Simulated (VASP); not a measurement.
The system is SrMg2.

```xyz
6
Lattice="3.7163 0.0000 0.0000 -1.8582 3.2184 0.0000 0.0000 0.0000 16.8646" Properties=species:S:1:pos:R:3 pbc="T T T"
Sr    1.8582    1.0728   12.6485
Sr    0.0000    2.1456    4.2162
Mg    0.0000    2.1456    9.6742
Mg    0.0000    2.1456   15.6227
Mg    1.8582    1.0728    1.2419
Mg    1.8582    1.0728    7.1904
```

The cell comes from a database or a generator and needn't be the stable form of this composition.

* Program: VASP 6.6.1
* Task: relaxation of cell and atoms
* Functional: optB86b-vdW
* Potentials or basis: VASP PAW PBE potentials, release 64 (Sr_sv, Mg)
* Cutoff: 600 eV
* k mesh: 8 × 8 × 2
* Occupations: fermi-dirac, width 0.05 eV
* Spin: no spin polarisation

At the start: pressure -0.7 GPa; volume 33.62 Å³/atom.

Problem. How do energy, volume and symmetry change on relaxing?

Solution. Over 6 steps the energy falls by 2.8 meV/atom and the volume is 32.39 Å³/atom (-3.7 %); space group P6_3/mmc (No. 194, to 0.05 Å).

The path:
| step | energy change (eV) | largest force (eV/Å) | pressure (GPa) | volume (Å³) |
| --- | --- | --- | --- | --- |
| 1 | 0.0000 | 0.0330 | -0.67 | 201.71 |
| 2 | -0.0137 | 0.0292 | -0.31 | 197.61 |
| 3 | -0.0168 | 0.0264 | -0.02 | 194.72 |
| 4 | -0.0168 | 0.0263 | -0.01 | 194.58 |
| 5 | -0.0168 | 0.0258 | 0.00 | 194.44 |
| 6 | -0.0170 | 0.0199 | 0.01 | 194.34 |

Final structure:
```cif
data_structure
_symmetry_space_group_name_H-M 'P 1'
_symmetry_Int_Tables_number 1
_cell_length_a 3.6776
_cell_length_b 3.6776
_cell_length_c 16.5921
_cell_angle_alpha 90.000
_cell_angle_beta 90.000
_cell_angle_gamma 120.000
_cell_volume 194.34
loop_
_atom_site_label
_atom_site_type_symbol
_atom_site_fract_x
_atom_site_fract_y
_atom_site_fract_z
_atom_site_occupancy
Sr1 Sr 0.66667 0.33333 0.75000 1
Sr2 Sr 0.33333 0.66667 0.25000 1
Mg1 Mg 0.33333 0.66667 0.57338 1
Mg2 Mg 0.33333 0.66667 0.92662 1
Mg3 Mg 0.66667 0.33333 0.07338 1
Mg4 Mg 0.66667 0.33333 0.42662 1
```

Caveat: the PAW data sets were made with another functional, which shifts forces and pressure a little.

Timing: the optB86b-vdW cell relaxation behind this (6 atoms in its input) took 24 min of wall time on one MPI rank of Intel Xeon 6975P-C (Granite Rapids). The command was `mpirun -np 1 vasp_std > vasp.out`. The host was shared with other jobs.
